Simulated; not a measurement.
# AlP: biaxial against axial strain, part 2 of 3

This session takes AlP and sets out to strain the cell in the xy plane and along z independently.

DFT PBE, scalar-relativistic, plane waves, PAW. The steps go on from the part before.

## Step 10: Point p = 0.050, q = -0.050

Contents of input.yaml:

```yaml
crystal:
  lattice:
    - [4.0566569284, 0.0, 0.0]
    - [-2.0283284642, 3.5131679544, 0.0]
    - [0.0, 0.0, 6.0243709925]
  atoms:
    - { symbol: Al, position: [0.3333333333, 0.6666666667, 6.9e-05] }
    - { symbol: Al, position: [0.6666666667, 0.3333333333, 0.500069] }
    - { symbol: P, position: [0.3333333333, 0.6666666667, 0.374931] }
    - { symbol: P, position: [0.6666666667, 0.3333333333, 0.874931] }
basis:
  ecutwfc: 420
kpoints:
  mp_grid: { grid: [9, 9, 4] }
hamiltonian:
  xc: pbe
scf:
  occupations: { method: gaussian, width: 0.05 }
output:
  forces: true
  stress: true
  eigenvalues: true
```

On the command line:

```sh
> dft run input.yaml --threads 1 --pin off --max-ram 1228MiB --backend cpu --events-out ev --progress --plain --runs-dir out
```

What it wrote (excerpt; [...] marks lines left out):

```text
Warning: RAYON_NUM_THREADS=1 ignored (pool sized by the plan → 1); use --threads N
[...]
Pseudopotentials: kind: paw
Pseudopotential: Al, paw, valence charge 3, recommended cutoff 420 eV (normal), Al.paw
Pseudopotential: P, paw, valence charge 5, recommended cutoff 420 eV (normal), P.paw
Functional definition: PBE
[...]
Crystal: 4 atoms, lattice volume = 85.858 Å³
[...]
  atom   3  P      0.00000000    -0.00000000     1.11029035
  atom   4  P      0.00000000    -0.00000000     1.11029035
[...]
--- Stress (GPa, compression-positive) ---
       -6.997218       0.000000       0.000000
       -0.000000      -6.997218      -0.000000
        0.000000       0.000000      11.203599
  P = ⅓ Tr σ = -0.9303 GPa (-9.303 kbar)
--- Band table (eV; the first three rows and the last of 36) ---
  k-point 0: bands = ["-6.6983", "-4.7292", "-0.7433", "3.3508", "3.3508", "4.5960", "4.5960", "4.6544", "6.0437", "7.4778", "8.4393", "8.4393"]
[...]
```

It took 4.7 s on 1 thread of an Arm CPU, shared host; peak memory 0.34 GiB.

## Step 11: p = 0.050, q = 0.000

input.yaml: that of step 10 with these lines changed.

```diff
@@ -4,3 +4,3 @@
     - [-2.0283284642, 3.5131679544, 0.0]
-    - [0.0, 0.0, 6.0243709925]
+    - [0.0, 0.0, 6.34144315]
   atoms:
```

On the command line:

```sh
> dft run input.yaml --threads 1 --pin off --max-ram 1228MiB --backend cpu --events-out ev --progress --plain --runs-dir out
```

What it wrote (excerpt; [...] marks lines left out):

```text
[...]
SCF converged after 6 iterations
Free energy (F): -2588.683352 eV
[...]
E sigma→0 (E₀):  -2588.683352 eV
Fermi energy:    5.009327 eV
[...]
--- Forces (eV/Å), atoms counted from 1 ---
  atom   1  Al     0.00000000     0.00000000    -0.35211131
  atom   2  Al    -0.00000000    -0.00000000    -0.35211131
  atom   3  P     -0.00000000     0.00000000     0.35210659
  atom   4  P     -0.00000000    -0.00000000     0.35210659
[...]
--- Stress (GPa, compression-positive) ---
       -7.613847       0.000000      -0.000000
        0.000000      -7.613847       0.000000
       -0.000000       0.000000      -0.542597
  P = ⅓ Tr σ = -5.2568 GPa (-52.568 kbar)
--- Band table (eV; the first three rows and the last of 36) ---
  k-point 0: bands = ["-6.8646", "-5.2417", "-1.0133", "3.1462", "3.1462", "4.1432", "4.1492", "4.1492", "5.8684", "6.6695", "8.1225", "8.1225"]
[...]
```

Wall time 4.9 s (1 thread of an Arm CPU, shared host); peak memory 0.34 GiB.

## Step 12: Point p = 0.050, q = 0.050

input.yaml: that of step 11 with these lines changed.

```diff
@@ -4,3 +4,3 @@
     - [-2.0283284642, 3.5131679544, 0.0]
-    - [0.0, 0.0, 6.34144315]
+    - [0.0, 0.0, 6.6585153075]
   atoms:
```

On the command line:

```sh
> dft run input.yaml --threads 1 --pin off --max-ram 1228MiB --backend cpu --events-out ev --progress --plain --runs-dir out
```

What it wrote (excerpt; [...] marks lines left out):

```text
[...]
SCF converged after 6 iterations
Free energy (F): -2588.554066 eV
[...]
E sigma→0 (E₀):  -2588.554066 eV
Fermi energy:    4.721913 eV
[...]
--- Forces (eV/Å), atoms counted from 1 ---
  atom   1  Al     0.00000000     0.00000000    -0.02082740
  atom   2  Al     0.00000000    -0.00000000    -0.02082740
  atom   3  P      0.00000000     0.00000000     0.02083136
  atom   4  P     -0.00000000    -0.00000000     0.02083136
[...]
--- Stress (GPa, compression-positive) ---
       -8.028101       0.000000      -0.000000
        0.000000      -8.028101       0.000000
       -0.000000       0.000000      -8.044002
  P = ⅓ Tr σ = -8.0334 GPa (-80.334 kbar)
--- Band table (eV; the first three rows and the last of 36) ---
  k-point 0: bands = ["-7.0292", "-5.7002", "-1.2352", "2.9464", "2.9464", "3.6566", "3.7496", "3.7496", "5.6934", "5.8184", "7.8428", "7.8428"]
[...]
```

It took 4.9 s on 1 thread of an Arm CPU, shared host; peak memory 0.34 GiB.

## Step 13: At p = -0.050, q = -0.025

input.yaml: that of step 12 with these lines changed.

```diff
@@ -2,5 +2,5 @@
   lattice:
-    - [4.0566569284, 0.0, 0.0]
-    - [-2.0283284642, 3.5131679544, 0.0]
-    - [0.0, 0.0, 6.6585153075]
+    - [3.6703086495, 0.0, 0.0]
+    - [-1.8351543248, 3.1785805302, 0.0]
+    - [0.0, 0.0, 6.1829070712]
   atoms:
```

On the command line:

```sh
> dft run input.yaml --threads 1 --pin off --max-ram 1228MiB --backend cpu --events-out ev --progress --plain --runs-dir out
```

What it wrote (excerpt; [...] marks lines left out):

```text
[...]
SCF converged after 6 iterations
Free energy (F): -2588.331981 eV
[...]
E sigma→0 (E₀):  -2588.331981 eV
Fermi energy:    7.343570 eV
[...]
--- Forces (eV/Å), atoms counted from 1 ---
  atom   1  Al    -0.00000000    -0.00000000     0.43341447
  atom   2  Al     0.00000000     0.00000000     0.43341447
  atom   3  P      0.00000000    -0.00000000    -0.43341166
  atom   4  P     -0.00000000     0.00000000    -0.43341166
[...]
--- Stress (GPa, compression-positive) ---
       18.667947      -0.000000       0.000000
       -0.000000      18.667947      -0.000000
        0.000000      -0.000000      12.098777
  P = ⅓ Tr σ = 16.4782 GPa (164.782 kbar)
--- Band table (eV; the first three rows and the last of 36) ---
  k-point 0: bands = ["-5.9760", "-4.1077", "0.1476", "5.4895", "5.4895", "6.1711", "6.4338", "6.4338", "9.4825", "10.3087", "10.8740", "10.8740"]
[...]
```

It took 4.1 s on 1 thread of an Arm CPU, shared host; peak memory 0.32 GiB.

## Step 14: p = -0.050, q = 0.025

input.yaml: that of step 13 with these lines changed.

```diff
@@ -4,3 +4,3 @@
     - [-1.8351543248, 3.1785805302, 0.0]
-    - [0.0, 0.0, 6.1829070712]
+    - [0.0, 0.0, 6.4999792287]
   atoms:
```

On the command line:

```sh
> dft run input.yaml --threads 1 --pin off --max-ram 1228MiB --backend cpu --events-out ev --progress --plain --runs-dir out
```

What it wrote (excerpt; [...] marks lines left out):

```text
Warning: RAYON_NUM_THREADS=1 ignored (pool sized by the plan → 1); use --threads N
[...]
[... 4 set-up lines as earlier in the session ...]
[...]
Crystal: 4 atoms, lattice volume = 75.831 Å³
[...]
  atom   3  P      0.00000000    -0.00000000    -0.86283535
  atom   4  P     -0.00000000     0.00000000    -0.86283535
[...]
--- Stress (GPa, compression-positive) ---
       15.754398      -0.000000       0.000000
       -0.000000      15.754398       0.000000
        0.000000       0.000000      -0.000074
  P = ⅓ Tr σ = 10.5029 GPa (105.029 kbar)
--- Band table (eV; the first three rows and the last of 36) ---
  k-point 0: bands = ["-6.1955", "-4.6769", "-0.1343", "5.2313", "5.2313", "5.4539", "5.9741", "5.9741", "8.7889", "9.2765", "10.5460", "10.5460"]
[...]
```

It took 4.2 s on 1 thread of an Arm CPU, shared host; peak memory 0.32 GiB.

## Step 15: p = -0.025, q = -0.050

input.yaml: that of step 14 with these lines changed.

```diff
@@ -2,5 +2,5 @@
   lattice:
-    - [3.6703086495, 0.0, 0.0]
-    - [-1.8351543248, 3.1785805302, 0.0]
-    - [0.0, 0.0, 6.4999792287]
+    - [3.7668957192, 0.0, 0.0]
+    - [-1.8834478596, 3.2622273862, 0.0]
+    - [0.0, 0.0, 6.0243709925]
   atoms:
```

On the command line:

```sh
> dft run input.yaml --threads 1 --pin off --max-ram 1228MiB --backend cpu --events-out ev --progress --plain --runs-dir out
```

What it wrote (excerpt; [...] marks lines left out):

```text
Warning: RAYON_NUM_THREADS=1 ignored (pool sized by the plan → 1); use --threads N
[...]
[... 4 set-up lines as earlier in the session ...]
[...]
Crystal: 4 atoms, lattice volume = 74.030 Å³
[...]
  atom   3  P      0.00000000    -0.00000000     0.39879189
  atom   4  P     -0.00000000     0.00000000     0.39879189
[...]
--- Stress (GPa, compression-positive) ---
       10.680132      -0.000000       0.000000
       -0.000000      10.680132      -0.000000
        0.000000       0.000000      17.358537
  P = ⅓ Tr σ = 12.9063 GPa (129.063 kbar)
--- Band table (eV; the first three rows and the last of 36) ---
  k-point 0: bands = ["-6.0889", "-4.0355", "0.0255", "4.9744", "4.9744", "6.0643", "6.0880", "6.0880", "8.5957", "10.3250", "10.3250", "10.3553"]
[...]
```

Wall time 4.4 s (1 thread of an Arm CPU, shared host); peak memory 0.33 GiB.

## Step 16: p = -0.025, q = 0.000

input.yaml: that of step 15 with these lines changed.

```diff
@@ -4,3 +4,3 @@
     - [-1.8834478596, 3.2622273862, 0.0]
-    - [0.0, 0.0, 6.0243709925]
+    - [0.0, 0.0, 6.34144315]
   atoms:
```

On the command line:

```sh
> dft run input.yaml --threads 1 --pin off --max-ram 1228MiB --backend cpu --events-out ev --progress --plain --runs-dir out
```

What it wrote (excerpt; [...] marks lines left out):

```text
[...]
SCF converged after 6 iterations
Free energy (F): -2588.741929 eV
[...]
E sigma→0 (E₀):  -2588.741929 eV
Fermi energy:    6.612450 eV
[...]
--- Forces (eV/Å), atoms counted from 1 ---
  atom   1  Al     0.00000000     0.00000000     0.29786422
  atom   2  Al    -0.00000000    -0.00000000     0.29786422
  atom   3  P      0.00000000     0.00000000    -0.29786697
  atom   4  P     -0.00000000    -0.00000000    -0.29786697
[...]
--- Stress (GPa, compression-positive) ---
        8.433997      -0.000000      -0.000000
       -0.000000       8.433997       0.000000
       -0.000000       0.000000       3.259615
  P = ⅓ Tr σ = 6.7092 GPa (67.092 kbar)
--- Band table (eV; the first three rows and the last of 36) ---
  k-point 0: bands = ["-6.2965", "-4.6197", "-0.2697", "4.7266", "4.7266", "5.3826", "5.6095", "5.6095", "8.3991", "9.0483", "9.9868", "9.9868"]
[...]
```

It took 4.4 s on 1 thread of an Arm CPU, shared host; peak memory 0.33 GiB.

## Step 17: Point p = -0.025, q = 0.050

input.yaml: that of step 16 with these lines changed.

```diff
@@ -4,3 +4,3 @@
     - [-1.8834478596, 3.2622273862, 0.0]
-    - [0.0, 0.0, 6.34144315]
+    - [0.0, 0.0, 6.6585153075]
   atoms:
```

On the command line:

```sh
> dft run input.yaml --threads 1 --pin off --max-ram 1228MiB --backend cpu --events-out ev --progress --plain --runs-dir out
```

What it wrote (excerpt; [...] marks lines left out):

```text
[...]
SCF converged after 6 iterations
Free energy (F): -2588.702172 eV
[...]
E sigma→0 (E₀):  -2588.702172 eV
Fermi energy:    6.196961 eV
[...]
--- Forces (eV/Å), atoms counted from 1 ---
  atom   1  Al     0.00000000     0.00000000     0.55972058
  atom   2  Al     0.00000000    -0.00000000     0.55972058
  atom   3  P     -0.00000000     0.00000000    -0.55973153
  atom   4  P     -0.00000000    -0.00000000    -0.55973153
[...]
--- Stress (GPa, compression-positive) ---
        6.519307      -0.000000      -0.000000
       -0.000000       6.519307       0.000000
       -0.000000       0.000000      -5.848200
  P = ⅓ Tr σ = 2.3968 GPa (23.968 kbar)
--- Band table (eV; the first three rows and the last of 36) ---
  k-point 0: bands = ["-6.4981", "-5.1346", "-0.5195", "4.4888", "4.4888", "4.7444", "5.1857", "5.1857", "7.7077", "8.2049", "9.6850", "9.6850"]
[...]
```

It took 4.8 s on 1 thread of an Arm CPU, shared host; peak memory 0.33 GiB.

## Step 18: p = 0.000, q = -0.025

input.yaml: that of step 17 with these lines changed.

```diff
@@ -2,5 +2,5 @@
   lattice:
-    - [3.7668957192, 0.0, 0.0]
-    - [-1.8834478596, 3.2622273862, 0.0]
-    - [0.0, 0.0, 6.6585153075]
+    - [3.8634827889, 0.0, 0.0]
+    - [-1.9317413945, 3.3458742423, 0.0]
+    - [0.0, 0.0, 6.1829070712]
   atoms:
```

On the command line:

```sh
> dft run input.yaml --threads 1 --pin off --max-ram 1228MiB --backend cpu --events-out ev --progress --plain --runs-dir out
```

What it wrote (excerpt; [...] marks lines left out):

```text
[...]
SCF converged after 6 iterations
Free energy (F): -2588.807471 eV
[...]
E sigma→0 (E₀):  -2588.807471 eV
Fermi energy:    6.244706 eV
[...]
--- Forces (eV/Å), atoms counted from 1 ---
  atom   1  Al    -0.00000000    -0.00000000    -0.29303256
  atom   2  Al     0.00000000     0.00000000    -0.29303256
  atom   3  P      0.00000000    -0.00000000     0.29303192
  atom   4  P      0.00000000     0.00000000     0.29303192
[...]
--- Stress (GPa, compression-positive) ---
        2.358333      -0.000000       0.000000
       -0.000000       2.358333       0.000000
        0.000000       0.000000       7.559405
  P = ⅓ Tr σ = 4.0920 GPa (40.920 kbar)
--- Band table (eV; the first three rows and the last of 36) ---
  k-point 0: bands = ["-6.3992", "-4.5594", "-0.3925", "4.2666", "4.2666", "5.2699", "5.3039", "5.3039", "7.5823", "8.8817", "9.4794", "9.4794"]
[...]
```

Wall time 4.5 s (1 thread of an Arm CPU, shared host); peak memory 0.33 GiB.

## Step 19: p = 0.000, q = 0.025

input.yaml: that of step 18 with these lines changed.

```diff
@@ -4,3 +4,3 @@
     - [-1.9317413945, 3.3458742423, 0.0]
-    - [0.0, 0.0, 6.1829070712]
+    - [0.0, 0.0, 6.4999792287]
   atoms:
```

On the command line:

```sh
> dft run input.yaml --threads 1 --pin off --max-ram 1228MiB --backend cpu --events-out ev --progress --plain --runs-dir out
```

What it wrote (excerpt; [...] marks lines left out):

```text
[...]
SCF converged after 6 iterations
Free energy (F): -2588.854258 eV
[...]
E sigma→0 (E₀):  -2588.854258 eV
Fermi energy:    5.899808 eV
[...]
--- Forces (eV/Å), atoms counted from 1 ---
  atom   1  Al     0.00000000     0.00000000     0.18861165
  atom   2  Al    -0.00000000    -0.00000000     0.18861165
  atom   3  P      0.00000000     0.00000000    -0.18861591
  atom   4  P     -0.00000000    -0.00000000    -0.18861591
[...]
--- Stress (GPa, compression-positive) ---
        0.943483      -0.000000       0.000000
       -0.000000       0.943483       0.000000
        0.000000       0.000000      -3.119370
  P = ⅓ Tr σ = -0.4108 GPa (-4.108 kbar)
--- Band table (eV; the first three rows and the last of 36) ---
  k-point 0: bands = ["-6.5897", "-5.0869", "-0.6525", "4.0378", "4.0378", "4.6667", "4.8625", "4.8625", "7.3957", "7.7709", "9.1689", "9.1689"]
[...]
```

Wall time 4.6 s (1 thread of an Arm CPU, shared host); peak memory 0.33 GiB.

## Step 20: p = 0.025, q = -0.050

input.yaml: that of step 19 with these lines changed.

```diff
@@ -2,5 +2,5 @@
   lattice:
-    - [3.8634827889, 0.0, 0.0]
-    - [-1.9317413945, 3.3458742423, 0.0]
-    - [0.0, 0.0, 6.4999792287]
+    - [3.9600698586, 0.0, 0.0]
+    - [-1.9800349293, 3.4295210983, 0.0]
+    - [0.0, 0.0, 6.0243709925]
   atoms:
```

On the command line:

```sh
> dft run input.yaml --threads 1 --pin off --max-ram 1228MiB --backend cpu --events-out ev --progress --plain --runs-dir out
```

What it wrote (excerpt; [...] marks lines left out):

```text
[...]
SCF converged after 6 iterations
Free energy (F): -2588.668941 eV
[...]
E sigma→0 (E₀):  -2588.668941 eV
Fermi energy:    5.946833 eV
[...]
--- Forces (eV/Å), atoms counted from 1 ---
  atom   1  Al     0.00000000    -0.00000000    -0.94927632
  atom   2  Al    -0.00000000     0.00000000    -0.94927632
  atom   3  P     -0.00000000    -0.00000000     0.94927302
  atom   4  P     -0.00000000     0.00000000     0.94927302
[...]
--- Stress (GPa, compression-positive) ---
       -2.611213       0.000000       0.000000
        0.000000      -2.611213      -0.000000
       -0.000000      -0.000000      12.885501
  P = ⅓ Tr σ = 2.5544 GPa (25.544 kbar)
--- Band table (eV; the first three rows and the last of 36) ---
  k-point 0: bands = ["-6.5048", "-4.5011", "-0.4988", "3.8444", "3.8444", "5.0492", "5.0492", "5.1149", "6.8270", "8.3949", "9.0223", "9.0223"]
[...]
```

Run time: 4.5 s. Hardware: 1 thread of an Arm CPU, shared host; peak memory 0.33 GiB.

[end of part 2 of 3]
